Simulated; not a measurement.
TePd: single point with PBEsol

The system is TePd.

```
Te Pd
1.0
     4.15210    0.00000    0.00000
    -2.07605    3.59582    0.00000
     0.00000    0.00000    5.67190
Te Pd
2 2
Direct
  0.66667 0.33333 0.75000
  0.33333 0.66667 0.25000
  0.00000 0.00000 0.50000
  0.00000 0.00000 0.00000
```

- Program: an electronic-structure code
- Task: single point
- Functional: PBEsol
- Potentials or basis: all-electron LAPW, scalar-relativistic
- Cutoff: 256 eV (chosen from the basis error)
- Basis error allowed: 0.001 eV/atom
- k mesh: 7 × 7 × 5
- Occupations: fermi-dirac, width 0.05 eV
- Spin: no spin polarisation

The pressure is -0.7 GPa and the band gap on the k mesh is none (metal or under the smearing width). The loewdin charges are Te -0.42; Pd +0.67 e.

Stress tensor (GPa, compression positive):
```
-0.41  0.00  0.00
 0.00 -0.41  0.00
 0.00  0.00 -1.29
```

Levels at points of the mesh, in eV from the Fermi level:
```tsv
k point	band 50	band 51	band 52	band 53	band 54	band 55
(0.00, 0.00, 0.00)	-1.14	-0.32	0.45	1.75	1.75	2.25
```

Run time: 16 s on 2 threads of Arm Neoverse V2, with other jobs on the host, peak memory 0.52 GiB.

Caveat: the atomic charges don't sum to the cell's charge. Spin-orbit coupling is left out, which matters for the levels of Te.
